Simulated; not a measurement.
# Telling polymorphs of K2TiSi3O9 apart by ³⁹K

All values are calculated (DFT, PBE, plane waves and PAW, scalar-relativistic, 420 eV cutoff), not measured. Q(³⁹K) = 60.30 mb, I = 3/2. The cells come from the Materials Project (computed, not necessarily observed phases), with the atoms as given. Spin–orbit coupling is left out.

(1) Rank the structures by their largest ³⁹K |C_Q|, smallest first.
A. P6_3/m, 30 atoms in the cell run; K site: 12 O at 2.85–3.46 Å
B. R3, 30 atoms in the cell run; K sites: (1) 6 O at 2.78–3.02 Å; also 2 O at 3.35–3.39 Å. (2) 9 O at 2.84–3.36 Å.

## Answers

(1) B (2.36 MHz), A (3.71 MHz).

Of two timed runs behind this (inputs of 30 atoms), the shorter needed 35 s of wall time and the longer 96 s, on one thread of Arm Neoverse V1 or Arm Neoverse V2. The hosts were shared with other jobs. The program was a development build.
